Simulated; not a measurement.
**TaO2 (P4_2/mnm)**

The calculation used an electronic-structure code, DFT PBE, scalar-relativistic, plane waves, PAW.

Settings: cutoff 420 eV, Γ-centred mesh 8×8×12 on the computed 6-atom cell, Gaussian smearing of 0.10 eV; no spin polarisation.

The structure is relaxed at this level of theory with its symmetry kept. Whether it is the stable form of this composition wasn't checked.

Symmetry: P4_2/mnm, No. 136, tetragonal system. Conventional cell: a = 4.996 Å, b = 4.996 Å, c = 2.878 Å, α = 90.00°, β = 90.00°, γ = 90.00°. Ta (site symmetry mmm) is surrounded by 6 O at 2.02 to 2.09 Å. O (site symmetry m2m) has 3 Ta at 2.02 to 2.09 Å as nearest neighbours.

| Property | Result |
| --- | --- |
| Volume per atom | 11.97 Å³ |
| Formation energy from the elements' standard states (uncorrected) | -2.564 eV/atom |
| Kohn–Sham band gap | none (metal) |
| Density of states at the Fermi level | 2.60 states/eV per cell |
| Löwdin character within 0.5 eV of the Fermi level | Ta 5d 84 %, O 2p 14 % |
| Bulk modulus | 252 GPa |
| Its pressure derivative | 4.6 |
| Bader charges (e) | Ta (2 in the cell) 2.49, O (4 in the cell) -1.25 |

Spin-orbit coupling is left out, which matters for the bands of heavy elements.

Timing: 10 of the runs behind this took 5.4 s to 2.8 min of wall time each (median 64 s), on one thread of Arm Neoverse V1 or Intel Xeon at 2.7 GHz (where recorded). Of these: PBE fixed-volume relaxation (6 runs), 57 to 70 s each; PBE cell relaxation, 1.7 min; PBE single point, 2.8 min. Each time covers all that its run computed. Some hosts were shared, and the program was a development build.
